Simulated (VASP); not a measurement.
WO3 in VASP: convergence with SIGMA

Input of the first run (SIGMA 0.3 eV); the others differ in this setting and in those tied to it:

Contents of INCAR:

```
ALGO = Normal
EDIFF = 1E-7
ENCUT = 520
GGA = PE
ISIF = 2
ISMEAR = 1
LASPH = T
LCHARG = F
LREAL = F
LWAVE = F
NELM = 100
PREC = Accurate
SIGMA = 0.3
```

KPOINTS

```
k-points
0
Gamma
  7 7 7
```

Contents of POSCAR:

```
WO3
1.0
    3.8062047500      0.0000000000      0.0000000000
    0.0000000000      3.8062047500      0.0000000000
    0.0000000000      0.0000000000      3.8062047500
W O
1 3
Direct
    0.0000000000      0.0000000000      0.0000000000
    0.5000000000      0.0000000000      0.0000000000
    0.0000000000      0.5000000000      0.0000000000
    0.0000000000      0.0000000000      0.5000000000
```

Potentials or basis: VASP PAW PBE potentials, release 64 (W_sv, O).

Command:

```bash
$ cat potpaw_PBE.64/W_sv/POTCAR potpaw_PBE.64/O/POTCAR > POTCAR
$ mpirun -np 1 vasp_std > vasp.out
```

The cell comes from a database or a generator and needn't be the stable form of this composition.

Hardware: 1 thread of Intel(R) Xeon(R) Platinum 8559C (Emerald Rapids), with other jobs on the host.

```tsv
SIGMA	energy less the tightest run, at zero smearing (meV/atom)	SCF cycles	CPU time (s)	peak memory (GiB)
0.3 eV	0.45	14	11	0.16
0.2 eV	0.44	14	11	0.16
0.15 eV	0.34	14	11	0.16
0.1 eV	0.21	14	12	0.16
0.05 eV	0.07	14	11	0.16
0.02 eV	-0.01	14	12	0.16
0.01 eV	0.00	14	18	0.16
```

Against the tightest run, the energy stays within 1 meV/atom from 0.3 eV on. The tightest run that finished is the yardstick and may itself not be fully converged.
